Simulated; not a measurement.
Crystal: HgSe.

```
CELL_PARAMETERS angstrom
0.00000 2.90461 2.90461
2.90461 0.00000 2.90461
2.90461 2.90461 0.00000
ATOMIC_POSITIONS crystal
Hg 0.00000 0.00000 0.00000
Se 0.50000 0.50000 0.50000
```

Measurements of this composition are mostly on another form, of space group No. 216.

Program: an electronic-structure code. Alike in all runs: task band structure; potentials or basis all-electron LAPW, scalar-relativistic; no spin polarisation; cell as given; k mesh 8 × 8 × 8; cutoff (eV) 216; smearing fermi-dirac 0.05 eV; basis error allowed 0.001 eV/atom.

Question: Order these runs on this cell by their pressure, lowest first.
A. level PBEsol
B. level LDA
C. level PBE

Answer: B (-6.3 GPa), A (-4.3 GPa), C (-0.4 GPa).

Time and hardware: 3 timed runs behind this (inputs of 2 atoms) needed 20 to 29 s of wall time each, on one thread of AMD EPYC 7R43 (Zen 3). The hosts were shared, so the times are rough. The program was a development build.
